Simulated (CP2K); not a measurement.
## HgF2 under changes of volume

One of the cells (14.169 Å³/atom); the others are scaled copies at fixed shape and fractional positions:

```
CELL_PARAMETERS angstrom
3.91737 0.00000 0.00000
1.95869 3.39254 0.00000
1.95869 1.13085 3.19852
ATOMIC_POSITIONS crystal
Hg 0.00000 0.00000 0.00000
F 0.75000 0.75000 0.75000
F 0.25000 0.25000 0.25000
```

| Quantity | Value |
| --- | --- |
| Program | CP2K 2026.2 |
| Functional | LDA |
| Potentials or basis | GTH_POTENTIALS Hg GTH-PADE-q12, F GTH-PADE-q7; TZVP-MOLOPT-PBE-GTH basis |
| Density cutoff | 10204 eV |
| k mesh | 8 × 8 × 8 |
| Occupations | fermi-dirac, width 0.0259 eV |
| Spin | no spin polarisation |

```tsv
volume (Å³/atom)	energy over the lowest point (meV/atom)	pressure (GPa)
13.319	3.03	3.1
13.603	0.00	0.4
13.886	?	?
14.169	6.87	-4.0
14.453	15.65	-5.9
14.736	27.46	-7.5
15.019	41.95	-8.9
```

**Question.** What does the run at 13.886 Å³/atom give?

**Answer.** Energy over the lowest point 1.55 meV/atom; pressure -1.9 GPa.

Worked out: A Birch-Murnaghan fit of order 3 (a polynomial in V^(-2/3)) to the other rows has its minimum at 13.65 Å³/atom with B0 = V·E''(V) = 119 GPa and B' = 5.2. It gives 1.48 meV/atom at 13.886 Å³/atom, against the run's 1.55, and -dE/dV = -2.0 GPa, against -1.9.

Energies are extrapolated to zero smearing.

Caveats: the basis of atomic orbitals isn't converged, which shifts pressures, moduli and gaps.

Time and hardware: 7 timed runs behind this (LDA single point; inputs of 3 atoms) took 28 to 40 s of wall time each (median 31 s), on one thread of Arm Neoverse V2. Launch command: `OMP_NUM_THREADS=1 cp2k.psmp -i hgf2_eos.inp -o hgf2_eos.out`. The hosts were shared with other jobs, which can slow a run.
